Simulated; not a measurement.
**NaWO3 under changes of volume**

One of the cells (11.502 Å³/atom); the others are scaled copies at fixed shape and fractional positions:

```
CELL_PARAMETERS angstrom
3.86000 0.00000 0.00000
0.00000 3.86000 0.00000
0.00000 0.00000 3.86000
ATOMIC_POSITIONS crystal
W 0.50000 0.50000 0.50000
Na 0.00000 0.00000 0.00000
O 0.50000 0.00000 0.50000
O 0.00000 0.50000 0.50000
O 0.50000 0.50000 0.00000
```

```yaml
Program: an electronic-structure code
Functional: PBE
Potentials_or_basis: built-in PAW
Cutoff: "420 eV (not typed: the program's choice for these potentials)"
k_mesh: 7 × 7 × 7
Occupations: fermi-dirac, width 0.05 eV
Spin: no spin polarisation
```

| volume (Å³/atom) | energy over the lowest point (meV/atom) | pressure (GPa) |
| --- | --- | --- |
| 10.812 | 81.97 | 25.7 |
| 11.042 | 49.81 | 19.3 |
| 11.272 | 26.24 | 13.5 |
| 11.502 | ? | ? |
| 11.733 | 2.19 | 3.6 |
| 11.963 | 0.00 | -0.6 |
| 12.193 | 3.62 | -4.3 |

Q: What does the run at 11.502 Å³/atom give?

A: Energy over the lowest point 10.69 meV/atom; pressure 8.3 GPa.

Worked out: A Birch-Murnaghan fit of order 3 (a polynomial in V^(-2/3)) to the other rows has its minimum at 11.93 Å³/atom with B0 = V·E''(V) = 210 GPa and B' = 4.5. It gives 10.70 meV/atom at 11.502 Å³/atom, against the run's 10.69, and -dE/dV = 8.3 GPa, against 8.3.

Energies are extrapolated to zero smearing.

Caveats: an odd number of electrons without spin polarisation forces a metal; a magnetic or distorted state may lie lower.

Cost: 7 timed runs behind this (PBE single point; inputs of 5 atoms) took 1.1 to 1.6 s of wall time each (median 1.3 s), on 2 threads of Arm Neoverse V1. Launch command: `dft run input.yaml --threads 2 --pin off --max-ram 5120MiB --backend cpu --events-out ev --progress --plain --runs-dir out`. The hosts were shared, and the program was a development build.
